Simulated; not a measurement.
CdS, DFT, PBE, PAW with the program's default frozen-core files, scalar-relativistic, run on 1 thread of Arm Neoverse V2 on a shared host.

The cell is COD entry 1011260, as deposited and not checked against the literature; nothing was relaxed. It is an old determination, and later ones may differ. The listed cell was then made from it by scaling, straining or moving an atom.

Command: `dft run input.yaml --threads 1 --pin off --max-ram 2048MiB --backend cpu --events-out ev --progress --plain --runs-dir out`

```yaml
crystal:
  lattice:
    - [0.0, 2.9292720848, 2.9292720848]
    - [2.9292720848, 0.0, 2.9292720848]
    - [2.9292720848, 2.9292720848, 0.0]
  atoms:
    - { symbol: Cd, position: [0.0, 0.0, 0.0] }
    - { symbol: S, position: [0.75, 0.75, 0.75] }
kpoints:
  mp_grid: { grid: [9, 9, 9] }
scf:
  occupations: { method: fermi_dirac, width: 0.03 }
hamiltonian:
  xc: pbe
  pseudopotentials: { kind: paw }
output:
  forces: true
  stress: true
  eigenvalues: true
  efg: { contact_densities: true }
  write_density: true
  write_potential: true
  elf: true
  volumetric_format: npy
```

(1) How large is the problem that the program sets up?

(2) About how long does it take, and how much memory does it use?

(3) And the same cell and mesh by all-electron LAPW, asked for forces, stress, eigenvalues, on the same hardware?

## Answers

(1) 35 irreducible k-points, 941 plane waves at Γ, 17 bands.

(2) 4.1 s of wall time for 6 SCF iterations, with a peak of 0.35 GiB. Times on shared machines scatter by tens of per cent.

(3) 13 s, peak memory 0.3 GiB.
